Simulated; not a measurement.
**MnO: the effect of functional**

MnO:

```
Mn O
1.0
     0.00000    2.19385    2.19385
     2.19385    0.00000    2.19385
     2.19385    2.19385    0.00000
Mn O
1 1
Direct
  0.00000 0.00000 0.00000
  0.50000 0.50000 0.50000
```

The cell is a database's computed one.

The cell isn't the ideal one: volume scaled by 0.96.

Alike in all runs:

```yaml
Program: an electronic-structure code
Task: single point
Potentials_or_basis: all-electron LAPW, scalar-relativistic
Basis_error_allowed: 0.001 eV/atom
k_mesh: 10 × 10 × 10
Occupations: fermi-dirac, width 0.05 eV
Spin: collinear spin, ferromagnetic start
Starting_moments: "[4.0, 0.0] μB"
```

Problem. One run gave: pressure -13.9 GPa; moment 4.45 μB. Which functional did it use?
A. PBEsol
B. r2SCAN
C. LDA

Solution. C.

```csv
functional,cutoff,pressure (GPa),moment (μB)
LDA,333 eV (chosen from the basis error),-13.9,4.45
PBEsol,334 eV (chosen from the basis error),-4.1,4.61
r2SCAN,334 eV (chosen from the basis error),7.2,4.99
```

Caveats: a cell with one magnetic atom can't hold antiferromagnetic order, which such compounds often take.

Runs at the PBE level aren't shown here.

Wall-clock times with 2 atoms in the input: LDA single point, 8.1 s; PBEsol single point, 8.6 s; r2SCAN single point, 16 s. They ran on 2 threads of Intel Xeon at 2.6 GHz (Ice Lake). The times give a sense of scale, and aren't a controlled comparison. The hosts were shared, and the program was a development build.
